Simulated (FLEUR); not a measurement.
# SnS (F-43m) in FLEUR: notebook

The runs below take SnS through band structure, density of states, with LDA, RPBE, LDA exchange alone (X-alpha).

Everything below comes from runs of FLEUR MaX-R8.1 (patched build s14). Logs are shortened: lines on timing, memory, paths and dates and some standing lists are left out, and cuts for length are marked.

## Step 1: Starting point

It takes space group F-43m (No. 216, cubic). Conventional cell: a = 6.530 Å, b = 6.530 Å, c = 6.530 Å, α = 90.00°, β = 90.00°, γ = 90.00°. Around Sn (site symmetry -43m) lie 4 S at 2.83 Å. S (site symmetry -43m) has 4 Sn at 2.83 Å as nearest neighbours.

Measurements of this composition are mostly on another form, of space group No. 62.

## Step 2: Band structure, LDA

File inp.xml:

```xml
<?xml version="1.0" encoding="UTF-8" standalone="no"?>
<fleurInput fleurInputVersion="0.39">
   <comment>
      SnS                                                                                                 
   </comment>
   <calculationSetup>
      <cutoffs Kmax="4.0" Gmax="20.0" GmaxXC="20.0" numbands="0"/>
      <scfLoop itmax="60" minDistance="0.00001" maxIterBroyd="15" imix="Anderson" alpha="0.05" precondParam="0.0" spinf="2.0"/>
      <coreElectrons ctail="T" frcor="F" kcrel="0" coretail_lmax="0"/>
      <xcFunctional name="vwn" relativisticCorrections="F"/>
      <magnetism jspins="1"/>
      <soc l_soc="F" theta="0.0" phi="0.0" spav="F"/>
      <expertModes spex="0" secvar="F"/>
      <geometryOptimization l_f="F" forcealpha="1.0" forcemix="BFGS" epsdisp="0.00001" epsforce="0.00001"/>
      <ldaU l_linMix="F" mixParam="0.05" spinf="1.0"/>
   </calculationSetup>
   <cell>
      <bzIntegration valenceElectrons="28.0" mode="hist" fermiSmearingEnergy="0.00367493">
         <kPointListSelection listName="default-1"/>
         <!-- k-points included here -->
         <xi:include xmlns:xi="http://www.w3.org/2001/XInclude" href="kpts.xml"> </xi:include>
      </bzIntegration>
      <!-- symmetry operations included here -->
      <xi:include xmlns:xi="http://www.w3.org/2001/XInclude" href="sym.xml"> </xi:include>
      <bulkLattice scale="1.0">
         <bravaisMatrix>
            <row-1>    0.0000000000000000     6.1702241379286926     6.1702241379286926</row-1>
[... 29 lines left out ...]
            <stateOccupation state="(3p3/2)" spinUp="1.333333" spinDown="1.333333"/>
         </electronConfig>
         <energyParameters s="3" p="3" d="3" f="4"/>
         <lo type="SCLO" l="0" n="3" eDeriv="2"/>
         <lo type="SCLO" l="1" n="3" eDeriv="2"/>
         <lo type="SCLO" l="2" n="3" eDeriv="2"/>
         <lo type="SCLO" l="3" n="4" eDeriv="2"/>
      </species>
   </atomSpecies>
   <atomGroups>
      <atomGroup species="Tin (Sn)">
         <relPos label="                   1">.0000000000 .0000000000 .0000000000</relPos>
         <force calculate="T" relaxXYZ="TTT"/>
      </atomGroup>
      <atomGroup species="Sulfur (S)">
         <relPos label="                   2">1.000/4.000 1.000/4.000 1.000/4.000</relPos>
         <force calculate="T" relaxXYZ="TTT"/>
      </atomGroup>
   </atomGroups>
   <output dos="F" band="F" slice="F">
      <checks vchk="F" cdinf="F"/>
      <bandDOS minEnergy="-.5*Htr" maxEnergy="0.5*Htr" sigma="0.015" storeEVData="T"/>
      <vacuumDOS vacdos="F" integ="F" star="F" nstars="0" locx1="0.0" locy1="0.0" locx2="0.0" locy2="0.0" nstm="0" tworkf="0.0"/>
      <unfoldingBand unfoldBand="F" supercellX="1" supercellY="1" supercellZ="1"/>
      <plotting iplot="0" polar="F">
         <plot TwoD="T" vec1="  1.0  0.0  0.0" vec2="  0.0  1.0  0.0" vec3="  0.0  0.0  1.0" zero="  0.0  0.0  0.0" file="plot"/>
      </plotting>
      <chargeDensitySlicing numkpt="0" minEigenval="0.0" maxEigenval="0.0" nnne="0" pallst="F"/>
      <specialOutput eonly="F"/>
      <magneticCircularDichroism mcd="F" energyLo="-10.0" energyUp="0.0"/>
   </output>
  <!-- We include the file relax.xml here to enable relaxations (see documentation) -->
  <xi:include xmlns:xi="http://www.w3.org/2001/XInclude" href="relax.xml"> <xi:fallback/> </xi:include>
</fleurInput>
```

File crystal.txt:

```
SnS
&input cartesian=F /
0.0000000000  3.2651420000  3.2651420000
3.2651420000  0.0000000000  3.2651420000
3.2651420000  3.2651420000  0.0000000000
1.8897261246
1.0 1.0 1.0

2
50 0.0000000000  0.0000000000  0.0000000000
16 0.2500000000  0.2500000000  0.2500000000

&kpt div1=7 div2=7 div3=7 gamma=T /
```

File inp.xml (bands):

```
<?xml version="1.0" encoding="UTF-8" standalone="no"?>
<fleurInput fleurInputVersion="0.39">
   <comment>
      SnS                                                                                                 
   </comment>
   <calculationSetup>
      <cutoffs Kmax="4.0" Gmax="20.0" GmaxXC="20.0" numbands="0"/>
      <scfLoop itmax="60" minDistance="0.00001" maxIterBroyd="15" imix="Anderson" alpha="0.05" precondParam="0.0" spinf="2.0"/>
      <coreElectrons ctail="T" frcor="F" kcrel="0" coretail_lmax="0"/>
      <xcFunctional name="vwn" relativisticCorrections="F"/>
      <magnetism jspins="1"/>
      <soc l_soc="F" theta="0.0" phi="0.0" spav="F"/>
      <expertModes spex="0" secvar="F"/>
      <geometryOptimization l_f="F" forcealpha="1.0" forcemix="BFGS" epsdisp="0.00001" epsforce="0.00001"/>
      <ldaU l_linMix="F" mixParam="0.05" spinf="1.0"/>
   </calculationSetup>
   <cell>
      <bzIntegration valenceElectrons="28.0" mode="hist" fermiSmearingEnergy="0.00367493">
         <kPointListSelection listName="path-1"/>
         <!-- k-points included here -->
         <xi:include xmlns:xi="http://www.w3.org/2001/XInclude" href="kpts.xml"> </xi:include>
      </bzIntegration>
      <!-- symmetry operations included here -->
      <xi:include xmlns:xi="http://www.w3.org/2001/XInclude" href="sym.xml"> </xi:include>
      <bulkLattice scale="1.0">
         <bravaisMatrix>
            <row-1>    0.0000000000000000     6.1702241379286926     6.1702241379286926</row-1>
[... 29 lines left out ...]
            <stateOccupation state="(3p3/2)" spinUp="1.333333" spinDown="1.333333"/>
         </electronConfig>
         <energyParameters s="3" p="3" d="3" f="4"/>
         <lo type="SCLO" l="0" n="3" eDeriv="2"/>
         <lo type="SCLO" l="1" n="3" eDeriv="2"/>
         <lo type="SCLO" l="2" n="3" eDeriv="2"/>
         <lo type="SCLO" l="3" n="4" eDeriv="2"/>
      </species>
   </atomSpecies>
   <atomGroups>
      <atomGroup species="Tin (Sn)">
         <relPos label="                   1">.0000000000 .0000000000 .0000000000</relPos>
         <force calculate="T" relaxXYZ="TTT"/>
      </atomGroup>
      <atomGroup species="Sulfur (S)">
         <relPos label="                   2">1.000/4.000 1.000/4.000 1.000/4.000</relPos>
         <force calculate="T" relaxXYZ="TTT"/>
      </atomGroup>
   </atomGroups>
   <output dos="F" band="T" slice="F">
      <checks vchk="F" cdinf="F"/>
      <bandDOS minEnergy="-.5*Htr" maxEnergy="0.5*Htr" sigma="0.015" storeEVData="T"/>
      <vacuumDOS vacdos="F" integ="F" star="F" nstars="0" locx1="0.0" locy1="0.0" locx2="0.0" locy2="0.0" nstm="0" tworkf="0.0"/>
      <unfoldingBand unfoldBand="F" supercellX="1" supercellY="1" supercellZ="1"/>
      <plotting iplot="0" polar="F">
         <plot TwoD="T" vec1="  1.0  0.0  0.0" vec2="  0.0  1.0  0.0" vec3="  0.0  0.0  1.0" zero="  0.0  0.0  0.0" file="plot"/>
      </plotting>
      <chargeDensitySlicing numkpt="0" minEigenval="0.0" maxEigenval="0.0" nnne="0" pallst="F"/>
      <specialOutput eonly="F"/>
      <magneticCircularDichroism mcd="F" energyLo="-10.0" energyUp="0.0"/>
   </output>
  <!-- We include the file relax.xml here to enable relaxations (see documentation) -->
  <xi:include xmlns:xi="http://www.w3.org/2001/XInclude" href="relax.xml"> <xi:fallback/> </xi:include>
</fleurInput>
```

Potentials or basis: all-electron, FLAPW.

Started as:

```
$ inpgen -f crystal.txt -profile fast
$ # inp.xml edited to the form shown
$ fleur
$ fleur   # second run, on inp.xml (bands)
```

What it wrote:

```text
Welcome to FLEUR        (www.flapw.de)
      MaX-Release 8.1          (www.max-centre.eu)

 ========== k-point set info ==========
 Selected k-point list: default-1
 k-point list type: mesh
 7 x 7 x 7
 Number of k points: 20

 ------------Calculation Setup---------------------------
 Number of OMP-threads    :            1
 Number of basis functions:          601
 Approximate size of matrices (H+S) per k-point:         0.011 GB
 --------------------------------------------------------
 Iteration:     1   Distance:       6.38095252 me/bohr^3
 Iteration:     2   Distance:       5.52884679 me/bohr^3
 Iteration:     3   Distance:       2.45632957 me/bohr^3
 Iteration:     4   Distance:       2.54158282 me/bohr^3
 Iteration:     5   Distance:       0.63159689 me/bohr^3
 Iteration:     6   Distance:       0.20478178 me/bohr^3
 Iteration:     7   Distance:       0.13579120 me/bohr^3
 Iteration:     8   Distance:       0.02360635 me/bohr^3
 Iteration:     9   Distance:       0.02198391 me/bohr^3
 Iteration:    10   Distance:       0.00252925 me/bohr^3
 Iteration:    11   Distance:       0.00116662 me/bohr^3
 Iteration:    12   Distance:       0.00034785 me/bohr^3
 Iteration:    13   Distance:       0.00001725 me/bohr^3
 Iteration:    14   Distance:       0.00001683 me/bohr^3
 Iteration:    15   Distance:       0.00000242 me/bohr^3

 ********************************************************************
 Run finished successfully
 Stop message:
   all done
 ********************************************************************
```

output (bands):

```text
Welcome to FLEUR        (www.flapw.de)
      MaX-Release 8.1          (www.max-centre.eu)

 ========== k-point set info ==========
 Selected k-point list: path-1
 k-point list type: path
 Number of k points: 60

 ------------Calculation Setup---------------------------
 Number of OMP-threads    :            1
 Number of basis functions:          601
 Approximate size of matrices (H+S) per k-point:         0.011 GB
 --------------------------------------------------------
 Fermi energy correction for metals:
 Fermi energy in bands.* files may not be consistent with last density.
 Please correct it manually (e.g. in band.gnu file).

 Note: Band structure data (together with different weights) is also stored in the banddos.hdf file.
       A convenient way of extracting and plotting the data from that file is by making use of the

 ********************************************************************
 Run finished successfully
 Stop message:
   Charge density postprocessing done.
 ********************************************************************
```

out.xml (last iteration):

```text
<iteration numberForCurrentRun="   15" overallNumber="   15">
         <energyParameters units="Htr">
            <atomicEP atomType="1" spin="1" branch="5s" branchLowest="-4.63" branchHighest="0.50" value="-0.1515760795"/>
            <atomicEP atomType="1" spin="1" branch="5p" branchLowest="-3.00" branchHighest="1.11" value="0.0789509504"/>
            <atomicEP atomType="1" spin="1" branch="4d" branchLowest="-17.11" branchHighest="-0.64" value="-0.6555659857"/>
            <atomicEP atomType="1" spin="1" branch="4f" branchLowest="-9.99" branchHighest="1.64" value="0.4402412155"/>
            <loAtomicEP atomType="1" spin="1" branch="4s" branchLowest="-30.71" branchHighest="-4.63" value="-4.6271806366"/>
            <loAtomicEP atomType="1" spin="1" branch="4p" branchLowest="-25.36" branchHighest="-3.00" value="-3.0071404340"/>
            <loAtomicEP atomType="1" spin="1" branch="4p" branchLowest="-25.36" branchHighest="-3.00" value="-3.0071404340"/>
            <loAtomicEP atomType="1" spin="1" branch="4d" branchLowest="-17.11" branchHighest="-0.64" value="-0.6709511670"/>
            <loAtomicEP atomType="1" spin="1" branch="4f" branchLowest="-9.99" branchHighest="1.64" value="0.4402380739"/>
            <atomicEP atomType="2" spin="1" branch="3s" branchLowest="-7.39" branchHighest="0.18" value="-0.3393376142"/>
            <atomicEP atomType="2" spin="1" branch="3p" branchLowest="-5.40" branchHighest="0.73" value="-0.0093244566"/>
            <atomicEP atomType="2" spin="1" branch="3d" branchLowest="-9.99" branchHighest="1.43" value="0.2831202791"/>
            <atomicEP atomType="2" spin="1" branch="4f" branchLowest="-9.99" branchHighest="3.55" value="0.4595229223"/>
            <loAtomicEP atomType="2" spin="1" branch="3s" branchLowest="-7.39" branchHighest="0.18" value="-0.3393376142"/>
            <loAtomicEP atomType="2" spin="1" branch="3p" branchLowest="-5.40" branchHighest="0.73" value="-0.0100513042"/>
            <loAtomicEP atomType="2" spin="1" branch="3d" branchLowest="-9.99" branchHighest="1.43" value="0.2831138125"/>
            <loAtomicEP atomType="2" spin="1" branch="4f" branchLowest="-9.99" branchHighest="3.55" value="0.4595216871"/>
         </energyParameters>
         <eigenvalues>
            <eigenvaluesAt spin="1" ikpt="1" k_x="0.00000000" k_y="0.00000000" k_z="0.00000000">
                      -4.6271796574       -3.0067732186       -3.0067732186       -3.0067732186       -0.6707457569
                      -0.6707457569       -0.6707457569       -0.6701741227       -0.6701741227       -0.3542204667
                      -0.0670414922        0.0347590745        0.0347590745        0.0347590745        0.1847263250
                       0.1847263250        0.1847263250        0.3105909287        0.4046851035        0.4046851035
[... 36 lines left out ...]
            <state n="1" l="0" j="0.5" energy="-1064.0409522012" weight="1.0000000000"/>
            <state n="2" l="0" j="0.5" energy="-160.3864463363" weight="1.0000000000"/>
            <state n="2" l="1" j="0.5" energy="-149.8800881848" weight="1.0000000000"/>
            <state n="2" l="1" j="1.5" energy="-141.4160077294" weight="2.0000000000"/>
            <state n="3" l="0" j="0.5" energy="-30.7073818106" weight="1.0000000000"/>
            <state n="3" l="1" j="0.5" energy="-26.4329042284" weight="1.0000000000"/>
            <state n="3" l="1" j="1.5" energy="-24.8875503652" weight="2.0000000000"/>
            <state n="3" l="2" j="1.5" energy="-17.3034084682" weight="2.0000000000"/>
            <state n="3" l="2" j="2.5" energy="-16.9840328036" weight="3.0000000000"/>
         </coreStates>
         <coreStates atomType="     2" atomicNumber=" 16" spin="1" kinEnergy="    385.8036247295" eigValSum="   -222.6251991449" lostElectrons=" 0.000051">
            <state n="1" l="0" j="0.5" energy="-87.7294542459" weight="1.0000000000"/>
            <state n="2" l="0" j="0.5" energy="-7.3922197609" weight="1.0000000000"/>
            <state n="2" l="1" j="0.5" energy="-5.4278270798" weight="1.0000000000"/>
            <state n="2" l="1" j="1.5" energy="-5.3815492429" weight="2.0000000000"/>
         </coreStates>
         <allElectronCharges>
            <spinDependentCharge spin="1" total="66.0000000" interstitial="3.3818007" mtSpheres="62.6181993"/>
            <totalCharge value="65.9999999971"/>
         </allElectronCharges>
         <totalEnergy                                    value="    -6571.8058943928" units="Htr">
            <sumOfEigenvalues                            value="    -3956.6153613657">
               <coreElectrons value="-3921.8528077400"/>
               <valenceElectrons value="-34.7625536257"/>
            </sumOfEigenvalues>
            <densityCoulombPotentialIntegral value="-10609.6277922144"/>
            <densityEffectivePotentialIntegral value="-10853.9481597651"/>
            <chargeDenXCDenIntegral value="-184.3192653225"/>
            <FockExchangeEnergyValence value="0.0000000000"/>
            <FockExchangeEnergyCore value="0.0000000000"/>
            <atomTypeDependentContributions atomType="1">
               <electronNucleiInteractionDifferentMTs value="7481.5507027786"/>
               <MadelungTerm value="-20.6019549687"/>
            </atomTypeDependentContributions>
            <atomTypeDependentContributions atomType="2">
               <electronNucleiInteractionDifferentMTs value="471.5851548988"/>
               <MadelungTerm value="-6.2677187164"/>
            </atomTypeDependentContributions>
            <tkbTimesEntropy value="0.0003670595"/>
            <freeEnergy value="-6571.8062614523"/>
            <extrapolationTo0K value="-6571.8060779225"/>
         </totalEnergy>
         <densityConvergence units="me/bohr^3">
            <chargeDensity spin="1" distance="0.0000024249"/>
         </densityConvergence>
      </iteration>
```

Wall time 63 s (1 thread of AMD EPYC 7B13 (Zen 3), shared host); peak memory 0.09 GiB.

Results:

```yaml
Free_energy: -178827.9585 eV
Band_gap_along_the_path: 0.06 eV, indirect (least direct gap 0.65 eV)
Valence_electrons_inside_the_program's_atomic_spheres: Sn 20.07; S 4.55 (radii Sn 2.66, S 2.25 bohr)
```

Levels at the corners of the path, in eV from the Fermi level:
```csv
point,band 11,band 12,band 13,band 14,band 15,band 16,band 17,band 18
Γ,-5.16,-2.39,-2.39,-2.39,1.69,1.69,1.69,5.11
X,-7.45,-3.56,-3.56,-0.65,0.00,4.34,4.34,5.32
W,-7.41,-3.86,-3.79,-0.06,1.83,1.98,4.14,5.15
K,-7.40,-4.02,-3.36,-0.53,1.17,3.42,3.70,5.16
Γ,-5.16,-2.39,-2.39,-2.39,1.69,1.69,1.69,5.11
L,-7.18,-2.88,-2.88,-2.16,2.38,2.38,3.03,6.59
U,-7.40,-4.02,-3.36,-0.53,1.17,3.42,3.70,5.16
W,-7.41,-3.86,-3.79,-0.06,1.83,1.98,4.14,5.15
L,-7.18,-2.88,-2.88,-2.16,2.38,2.38,3.03,6.59
K,-7.40,-4.02,-3.36,-0.53,1.17,3.42,3.70,5.16
U,-7.40,-4.02,-3.36,-0.53,1.17,3.42,3.70,5.16
X,-7.45,-3.56,-3.56,-0.65,0.00,4.34,4.34,5.32
```

Core levels (eV from the Fermi level):
```tsv
atom	levels
1 Sn	1s1/2 -28957.4, 2s1/2 -4367.7, 2p1/2 -4081.8, 2p3/2 -3851.5, 3s1/2 -838.9, 3p1/2 -722.6, 3p3/2 -680.6, 3d3/2 -474.2, 3d5/2 -465.5
2 S	1s1/2 -2390.6, 2s1/2 -204.5, 2p1/2 -151.0, 2p3/2 -149.8
```

Caveat: spin-orbit coupling is left out, which moves the levels of the heavy elements.

(Part 1 of 3 ends here.)
